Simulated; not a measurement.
SnSeS: the effect of functional

SnSeS:

```
Sn Se S
1.0
     3.78511    0.00000    0.00000
    -1.89255    3.27800    0.00000
     0.00000    0.00000    6.40617
Sn Se S
1 1 1
Direct
  0.33333 0.66667 0.00765
  0.00000 0.00000 0.75771
  0.66667 0.33333 0.23464
```

The cell comes from a database or a generator and needn't be the stable form of this composition.

The cell isn't the ideal one: volume scaled by 1.02.

Alike in all runs:

```yaml
Program: an electronic-structure code
Task: single point
Potentials_or_basis: all-electron LAPW, scalar-relativistic
Cutoff: 232 eV (chosen from the basis error)
Basis_error_allowed: 0.002 eV/atom
k_mesh: 8 × 8 × 4
Occupations: fermi-dirac, width 0.05 eV
Spin: no spin polarisation
```

| functional | gap on the mesh (eV) | pressure (GPa) | largest force (eV/Å) |
| --- | --- | --- | --- |
| LDA | ? | ? | ? |
| PBEsol | 0.89 | -1.9 | 0.14 |
| r2SCAN | 1.25 | -1.4 | 0.21 |

Q: What does the run with functional LDA give?

A: gap on the mesh 0.81 eV; pressure -3.5 GPa; largest force 0.26 eV/Å.

Caveats: spin-orbit coupling is left out, which moves the levels of the heavy elements; this functional lacks dispersion, which binds the layers, so the pressure and a relaxed spacing across them are unreliable (some runs).

A k mesh can miss the band edges.

Wall times with 3 atoms in the input: LDA single point, 17 s; PBEsol single point, 18 s; r2SCAN single point, 21 s. They ran on 2 threads of Arm Neoverse V2. Launch command: `dft run input.yaml --threads 2 --pin off --max-ram 6144MiB --backend cpu --events-out ev --progress --plain --runs-dir out`. Each time covers all that its run computed. The hosts were shared, so the times are rough. The program was a development build.
